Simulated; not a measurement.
Relax this structure to zero stress and force, keeping its symmetry:

```
CELL_PARAMETERS angstrom
1.75800 1.01498 12.61333
-1.75800 1.01498 12.61333
0.00000 -2.02996 12.61333
ATOMIC_POSITIONS crystal
Tl 0.29000 0.29000 0.29000
Tl 0.71000 0.71000 0.71000
Tl 0.12300 0.12300 0.12300
Tl 0.87700 0.87700 0.87700
O 0.41700 0.41700 0.41700
O 0.58300 0.58300 0.58300
```

These are results of DFT r2SCAN, scalar-relativistic, plane waves, PAW, not measurements.

Cutoff 500 eV; k points 9×9×9 on the computed 6-atom cell (Γ-centred); Gaussian smearing, width 0.02 eV; no spin polarisation.

What does it relax to?

The volume increases by 1.31 Å³/atom to 23.82 Å³/atom, and the energy falls by 5.5 meV/atom. Final structure:
```xyz
6
Lattice="1.7701 1.0220 13.1652 -1.7701 1.0220 13.1652 0.0000 -2.0439 13.1652" Properties=species:S:1:pos:R:3 pbc="T T T"
Tl    0.0000    0.0000   11.3921
Tl    0.0000    0.0000   28.1035
Tl    0.0000    0.0000    4.7900
Tl    0.0000    0.0000   34.7056
O     0.0000    0.0000   16.4492
O     0.0000    0.0000   23.0463
```

Spin–orbit coupling is left out, which can shift energies with elements as heavy as these.

Cost: 1 run of about 8.6 core-minutes, on Arm Neoverse V2 (shared hosts).